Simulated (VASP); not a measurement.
# CuI (P6_3mc) in VASP: single point with PBE

Aim: the single point of CuI with PBE.

All numbers are computed with VASP 6.6.1; they aren't measurements. Logs are shortened: lines on timing, memory, paths and dates and some standing lists are left out, and cuts for length are marked.

### 1 The structure

The structure is hexagonal, space group P6_3mc (No. 186). The conventional cell has a = 4.310 Å, b = 4.310 Å, c = 7.090 Å, α = 90.00°, β = 90.00°, γ = 120.00°. Cu (site symmetry 3m) has 4 I at 2.62 to 2.73 Å as nearest neighbours. Around I (site symmetry 3m) lie 4 Cu at 2.62 to 2.73 Å.

Measurements of this composition are mostly on another form, of space group No. 216.

### 2 Single point, PBE, collinear spin, typed start

Input file INCAR:

```
PREC     = Accurate       # precision mode
ENCUT    = 520            # plane-wave cutoff, eV
EDIFF    = 1E-7           # SCF threshold, eV
ISMEAR   = 0              # smearing method
SIGMA    = 0.1            # smearing width, eV
LREAL    = False          # projectors in reciprocal space
LASPH    = True           # aspherical terms in the spheres
NELM     = 150            # most SCF steps
ALGO     = Fast           # electronic algorithm
ISIF     = 2              # what is computed and relaxed
LWAVE    = False          # write WAVECAR
LCHARG   = False          # write CHGCAR
ISPIN    = 2              # spin polarisation
MAGMOM   = 1 1 0 0        # initial moments
LORBIT   = 11             # projections on sites
LMAXMIX  = 4              # l up to which the mixer works
GGA      = PE             # functional
NBANDS   = 30             # bands
```

Input file KPOINTS:

```
regular mesh
0
Gamma
  6 6 4
```

Input file POSCAR:

```
CuI
1.0
    4.3100000000      0.0000000000      0.0000000000
   -2.1550000000      3.7325694903      0.0000000000
    0.0000000000      0.0000000000      7.0900000000
Cu I
2 2
Direct
    0.3333333333      0.6666666667      0.0000000000
    0.6666666667      0.3333333333      0.5000000000
    0.3333333333      0.6666666667      0.3850000000
    0.6666666667      0.3333333333      0.8850000000
```

Potentials or basis: VASP PAW PBE potentials, release 64 (Cu, I).

Run with:

```bash
$ cat potpaw_PBE.64/Cu/POTCAR potpaw_PBE.64/I/POTCAR > POTCAR
$ mpirun -np 1 vasp_std > vasp.out
```

OUTCAR:

```text
PREC = Accurate
   ENCUT = 520
   EDIFF = 1E-7
   ISMEAR = 0
   LREAL = False
   LASPH = True
   NELM = 150
   ISIF = 2
   ISPIN = 2
   LORBIT = 11
   GGA = PE

 ion  position               nearest neighbor table
   1  0.333  0.667  0.000-   4 2.62   4 2.62   4 2.62   3 2.73
   2  0.667  0.333  0.500-   3 2.62   3 2.62   3 2.62   4 2.73
   3  0.333  0.667  0.385-   2 2.62   2 2.62   2 2.62   1 2.73
   4  0.667  0.333  0.885-   1 2.62   1 2.62   1 2.62   2 2.73

  LATTYP: Found a hexagonal cell.
 ALAT       =     4.3100000000
 C/A-ratio  =     1.6450116009

  Lattice vectors:

 A1 = (   4.3100000000,   0.0000000000,   0.0000000000)
 A2 = (  -2.1550000000,   3.7325694903,   0.0000000000)
 A3 = (   0.0000000000,   0.0000000000,   7.0900000000)

Analysis of symmetry for initial positions (statically):
=====================================================================
 Subroutine PRICEL returns:
 Original cell was already a primitive cell.

 Routine SETGRP: Setting up the symmetry group for a
 hexagonal supercell.

 Subroutine GETGRP returns: Found 12 space group operations
 (whereof  6 operations were pure point group operations)
 out of a pool of 24 trial point group operations.

The static configuration has the point symmetry C_3v.
 The point group associated with its full space group is C_6v.

Analysis of symmetry for dynamics (positions and initial velocities):
=====================================================================
 Subroutine PRICEL returns:
 Original cell was already a primitive cell.

 Routine SETGRP: Setting up the symmetry group for a
 hexagonal supercell.

 Subroutine GETGRP returns: Found 12 space group operations
 (whereof  6 operations were pure point group operations)
 out of a pool of 24 trial point group operations.

The dynamic configuration has the point symmetry C_3v.
 The point group associated with its full space group is C_6v.

Analysis of structural, dynamic, and magnetic symmetry:
=====================================================================
 Subroutine PRICEL returns:
 Original cell was already a primitive cell.

 Routine SETGRP: Setting up the symmetry group for a
 hexagonal supercell.

 Subroutine GETGRP returns: Found 12 space group operations
 (whereof  6 operations were pure point group operations)
 out of a pool of 24 trial point group operations.

The overall configuration has the point symmetry C_3v.
 The point group associated with its full space group is C_6v.

 Subroutine INISYM returns: Found 12 space group operations
 (whereof  6 operations are pure point group operations),
 and found     1 'primitive' translations

----------------------------------------------------------------------------------------

                                     Primitive cell

  volume of cell :     114.0595

  direct lattice vectors                    reciprocal lattice vectors
     4.310000000  0.000000000  0.000000000     0.232018561  0.133955979  0.000000000
    -2.155000000  3.732569490  0.000000000     0.000000000  0.267911958  0.000000000
     0.000000000  0.000000000  7.090000000     0.000000000  0.000000000  0.141043724

  length of vectors
     4.310000000  4.310000000  7.090000000     0.267911958  0.267911958  0.141043724

  position of ions in fractional coordinates (direct lattice)
     0.333333333  0.666666667  0.000000000
     0.666666667  0.333333333  0.500000000
     0.333333333  0.666666667  0.385000000
     0.666666667  0.333333333  0.885000000

  ion indices of the primitive-cell ions
   primitive index   ion index
                 1           1
                 2           2
                 3           3
                 4           4

----------------------------------------------------------------------------------------

 KPOINTS: regular mesh

Automatic generation of k-mesh.
 Grid dimensions read from file:
 generate k-points for:    6    6    4

 Generating k-lattice:

  Cartesian coordinates                     Fractional coordinates (reciprocal lattice)
     0.038669760  0.022325996  0.000000000     0.166666667  0.000000000  0.000000000
     0.000000000  0.044651993  0.000000000     0.000000000  0.166666667  0.000000000
     0.000000000  0.000000000  0.035260931     0.000000000  0.000000000  0.250000000

  Length of vectors
     0.044651993  0.044651993  0.035260931

  Shift w.r.t. Gamma in fractional coordinates (k-lattice)
     0.000000000  0.000000000  0.000000000

 Subroutine IBZKPT returns following result:
 ===========================================

 Found     21 irreducible k-points:

 Following reciprocal coordinates:
            Coordinates               Weight
  0.000000  0.000000  0.000000      1.000000
  0.166667 -0.000000  0.000000      6.000000
  0.333333 -0.000000  0.000000      6.000000
  0.500000 -0.000000  0.000000      3.000000
  0.166667  0.166667  0.000000      6.000000
  0.333333  0.166667  0.000000     12.000000
[... 13 lines left out ...]
  0.333333  0.166667  0.500000     12.000000
  0.333333  0.333333  0.500000      2.000000
   k-points           NKPTS =     21   k-points in BZ     NKDIM =     21   number of bands    NBANDS=     30
   number of dos      NEDOS =    301   number of ions     NIONS =      4
   total plane-waves  NPLWV =  55296
   dimension x,y,z NGX =    32 NGY =   32 NGZ =   54
   dimension x,y,z NGXF=    64 NGYF=   64 NGZF=  108
   ions per type =               2   2
   NGX,Y,Z   is equivalent  to a cutoff of  12.34, 12.34, 12.66 a.u.
   NGXF,Y,Z  is equivalent  to a cutoff of  24.69, 24.69, 25.32 a.u.
 SYSTEM =  unknown system
   PREC   = accura    normal or accurate (medium, high low for compatibility)
   ISTART =      0    job   : 0-new  1-cont  2-samecut
   ICHARG =      2    charge: 1-file 2-atom 10-const
   ISPIN  =      2    spin polarized calculation?
   LNONCOLLINEAR =      F non collinear calculations
   LSORBIT =      F    spin-orbit coupling
   LASPH  =      T    aspherical Exc in radial PAW
   ENCUT  =  520.0 eV  38.22 Ry    6.18 a.u.   8.01  8.01 13.18*2*pi/ulx,y,z
   NELM   =    150;   NELMIN=  2; NELMDL= -5     # of ELM steps
   EDIFF  = 0.1E-06   stopping-criterion for ELM
   LREAL  =      F    real-space projection
   EDIFFG = 0.1E-05   stopping-criterion for IOM
   NSW    =      0    number of steps for IOM
   IBRION =     -1    ionic relax: 0-MD 1-quasi-New 2-CG
   NFREE  =      0    steps in history (QN), initial steepest desc. (CG)
   ISIF   =      2    stress and relaxation
   ISYM   =      2    0-nonsym 1-usesym 2-fastsym
   POTIM  = 0.5000    time-step for ionic-motion
   TEBEG  =    0.0;   TEEND  =   0.0 temperature during run
   PSTRESS=    0.0 pullay stress
   NELECT =      36.0000    total number of electrons
   NUPDOWN=      -1.0000    fix difference up-down
   EMIN   =  10.00;   EMAX   =-10.00  energy-range for DOS
   EFERMI =   0.00;   METHOD = LEGACY
   ISMEAR =     0;   SIGMA  =   0.10  broadening in eV -4-tet -1-fermi 0-gaus
   EFERMI_NEDOS =   21; number of points for ismear=-14 and -15
   IALGO  =     68    algorithm
   IMIX   =      4    mixing-type and parameters
     AMIX     =   0.40;   BMIX     =  1.00
     AMIX_MAG =   1.60;   BMIX_MAG =  1.00
  volume/ion in A,a.u.               =      28.51       192.43
  Fermi-wavevector in a.u.,A,eV,Ry     =   1.114633  2.106351 16.903967  1.242407
  Thomas-Fermi vector in A             =   2.251230
   LORBIT       =     11    0 simple, 1 ext, 2 COOP (PROOUT), +10 PAW based schemes
   GGA     = PE    functional components
   LHFCALC =     F    Hartree Fock is set to
   AEXX    =    0.0000 exact exchange contribution
   IVDW    =     0    specifies the selected vdW correction
   LEPSILON=     F    determine dielectric tensor
   LRPA    =     F    only Hartree local field effects (RPA)
 spin polarized calculation
 RMM-DIIS sequential band-by-band and
 Gauss-broadening in eV      SIGMA  =   0.10
  energy-cutoff  :      520.00
  volume of cell :      114.06
 maximum number of plane-waves:      3114
   NGX = 17   NGY = 17   NGZ = 27

 number of electron      36.0000007 magnetization       0.0036345

 number of electron      36.0000007 magnetization      -0.0001869

 Free energy of the ion-electron system (eV)
  ---------------------------------------------------
  ext. energy  EPLUGINS =         0.00000000
  ---------------------------------------------------
  free energy    TOTEN  =       -11.09655101 eV

  energy without entropy =      -11.09655101  energy(sigma->0) =      -11.09655101

 E-fermi :   4.6983     XC(G=0):  -8.8222

 val. band max:        4.2052036292   @ k =   0.0000   0.0000   0.0000
 cond. band min:       5.3276156415   @ k =   0.0000   0.0000   0.0000
 fundamental gap:      1.1224120123
 Fermi energy:         4.6982664156

 spin component 1

 k-point     1 :       0.0000    0.0000    0.0000
  band No.  band energies     occupation
      1      -9.7110      1.00000
      2      -9.2087      1.00000
      3      -1.1565      1.00000
      4       0.5593      1.00000
      5       0.5593      1.00000
      6       0.6076      1.00000
[... 22 lines left out ...]
     29      12.3104      0.00000
     30      13.1761      0.00000

 k-point     2 :       0.1667   -0.0000    0.0000
  band No.  band energies     occupation
      1      -9.6028      1.00000
      2      -9.1486      1.00000
      3      -0.9951      1.00000
      4       0.1371      1.00000
      5       0.2353      1.00000
      6       0.5244      1.00000
[... 619 lines left out ...]
 k-point    21 :       0.3333    0.3333    0.5000
  band No.  band energies     occupation
      1      -9.0494      1.00000
      2      -9.0494      1.00000
      3      -1.0402      1.00000
      4      -1.0402      1.00000
      5      -0.1503      1.00000
      6      -0.1503      1.00000
[... 22 lines left out ...]
     29      15.3760      0.00000
     30      15.3763      0.00000
 Fermi energy:         4.6982664156

 spin component 2

 k-point     1 :       0.0000    0.0000    0.0000
  band No.  band energies     occupation
      1      -9.7110      1.00000
      2      -9.2087      1.00000
      3      -1.1565      1.00000
      4       0.5592      1.00000
      5       0.5592      1.00000
      6       0.6076      1.00000
[... 22 lines left out ...]
     29      12.3103      0.00000
     30      13.1760      0.00000

 k-point     2 :       0.1667   -0.0000    0.0000
  band No.  band energies     occupation
      1      -9.6028      1.00000
      2      -9.1486      1.00000
      3      -0.9952      1.00000
      4       0.1371      1.00000
      5       0.2353      1.00000
      6       0.5244      1.00000
[... 619 lines left out ...]
 k-point    21 :       0.3333    0.3333    0.5000
  band No.  band energies     occupation
      1      -9.0494      1.00000
      2      -9.0494      1.00000
      3      -1.0402      1.00000
      4      -1.0402      1.00000
      5      -0.1503      1.00000
      6      -0.1503      1.00000
[... 22 lines left out ...]
     29      15.3759      0.00000
     30      15.3760      0.00000

------------------------ aborting loop because EDIFF is reached ----------------------------------------

  FORCE on cell =-STRESS in cart. coord.  units (eV):
  Direction    XX          YY          ZZ          XY          YZ          ZX
  --------------------------------------------------------------------------------------
  -------------------------------------------------------------------------------------
  Total       -0.0489057     -0.0489057     -0.6884188      0.0000000      0.0000000      0.0000000
  in kB       -0.6869716     -0.6869716     -9.6701207      0.0000000      0.0000000      0.0000000
  external PRESSURE =      -3.6813546 kB  Pullay stress =       0.0000000 kB

 VOLUME and BASIS-vectors are now :
 -----------------------------------------------------------------------------
  energy-cutoff  :      520.00
  volume of cell :      114.06
      direct lattice vectors                 reciprocal lattice vectors
     4.310000000  0.000000000  0.000000000     0.232018561  0.133955979  0.000000000
    -2.155000000  3.732569490  0.000000000     0.000000000  0.267911958  0.000000000
     0.000000000  0.000000000  7.090000000     0.000000000  0.000000000  0.141043724

 POSITION                                       TOTAL-FORCE (eV/Angst)
 -----------------------------------------------------------------------------------
     -0.00000      2.48838      0.00000         0.000000     -0.000000      0.148536
      2.15500      1.24419      3.54500        -0.000000     -0.000000      0.148536
     -0.00000      2.48838      2.72965         0.000000      0.000000     -0.148536
      2.15500      1.24419      6.27465         0.000000     -0.000000     -0.148536
 -----------------------------------------------------------------------------------
    total drift:                               -0.000000     -0.000000      0.000950

  FREE ENERGIE OF THE ION-ELECTRON SYSTEM (eV)
  ---------------------------------------------------
  free  energy   TOTEN  =       -11.0965510103 eV

  energy  without entropy=      -11.0965510103  energy(sigma->0) =      -11.09655101

 total charge

# of ion       s       p       d       tot
------------------------------------------
    1        0.320   0.249   9.337   9.905
    2        0.320   0.249   9.337   9.905
    3        1.493   2.757   0.050   4.300
    4        1.493   2.757   0.050   4.300
--------------------------------------------------
tot          3.627   6.011  18.773  28.412

 magnetization (x)

# of ion       s       p       d       tot
------------------------------------------
    1        0.000  -0.000   0.000   0.000
    2        0.000  -0.000   0.000   0.000
    3        0.000   0.000   0.000   0.000
    4        0.000   0.000   0.000   0.000
--------------------------------------------------
tot          0.000   0.000   0.000   0.000
```

Run time: 2.7 min. Hardware: 1 thread of Intel Xeon Platinum 8488C (Sapphire Rapids), shared host; peak memory 0.32 GiB.

Results:

* Free energy: -11.0966 eV
* Pressure: -0.4 GPa
* Largest force: 0.149 eV/Å
* Band gap on the k mesh: 1.12 eV, direct
* Net moment: 0.00 μB per cell
* Valence electrons inside the program's atomic spheres: Cu 9.90; I 4.30

Forces on the atoms (eV/Å):
```
Cu   0.000  0.000  0.149
Cu   0.000  0.000  0.149
I    0.000  0.000 -0.149
I    0.000  0.000 -0.149
```

Caveat: spin-orbit coupling is left out, which moves the levels of the heavy elements.
